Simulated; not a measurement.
# AgBiSe2: a single-point run

The task is a single-point run on AgBiSe2. The structure is shown as the input types it.

Computed with an electronic-structure code (density functional or hybrid calculation with the settings of its input, plane waves (as first typed), unless a step's input says otherwise).

4 further runs of the same task are left out: 1 for a known fault of the program, 3 that didn't finish.

## 1. Starting point

The structure is trigonal, space group R-3m (No. 166). Conventional cell: a = 4.174 Å, b = 4.174 Å, c = 19.777 Å, α = 90.00°, β = 90.00°, γ = 120.00°. Ag (site symmetry -3m) has 6 Se at 2.88 Å as nearest neighbours. Around Bi (site symmetry -3m) lie 6 Se at 2.96 Å. Se (site symmetry 3m) is surrounded by 3 Ag at 2.88 Å and 3 Bi at 2.96 Å.

As a file:

```
Ag Bi Se
1.0
     2.08685    1.20484    6.59240
    -2.08685    1.20484    6.59240
     0.00000   -2.40968    6.59240
Ag Bi Se
1 1 2
Direct
  0.00000 0.00000 0.00000
  0.50000 0.50000 0.50000
  0.74619 0.74619 0.74619
  0.25381 0.25381 0.25381
```

## 2. Input and run

File input.yaml:

```yaml
crystal:
  lattice:
    - [2.0868452045, 1.2048406405, 6.5923958074]
    - [-2.0868452045, 1.2048406405, 6.5923958074]
    - [0.0, -2.4096812811, 6.5923958074]
  atoms:
    - { symbol: Ag, position: [0.0, 0.0, 0.0] }
    - { symbol: Bi, position: [0.5, 0.5, 0.5] }
    - { symbol: Se, position: [0.7461861626, 0.7461861626, 0.7461861626] }
    - { symbol: Se, position: [0.2538138374, 0.2538138374, 0.2538138374] }
kpoints:
  mp_grid: { grid: [2, 4, 6] }
hamiltonian:
  xc: pbe
scf:
  occupations: { method: fixed }
  n_extra_bands: 5
output:
  forces: true
  stress: true
  eigenvalues: true
```

Run with:

```sh
$ dft run input.yaml --threads 4 --pin off --max-ram 3686MiB --backend cpu --events-out ev --progress --plain --runs-dir out
```

What happens when this is run?

The run converged and reported no error, with warnings (symmetry narrowed by mesh). Its log warns: «crystal.symmetry: narrowed to the stabiliser of the k-point mesh — unitary ops 12 → 2; excluded 10 operations that carry a point of the 2×4×6 mesh (shift [0, 0 ...»

The suspect setting: kpoints.mp_grid.grid is [2, 4, 6]. The mesh doesn't respect the lattice's symmetry: fewer operations survive, and spurious anisotropy appears.

Run again and compare: set kpoints.mp_grid.grid to [6, 6, 6].

Timing: of two timed runs behind this (inputs of 4 atoms), the shorter took 1.4 s of wall time and the longer 2.4 s, on 4 threads (processor not recorded). For example: PBE single point, 2.4 s. The program was a development build.
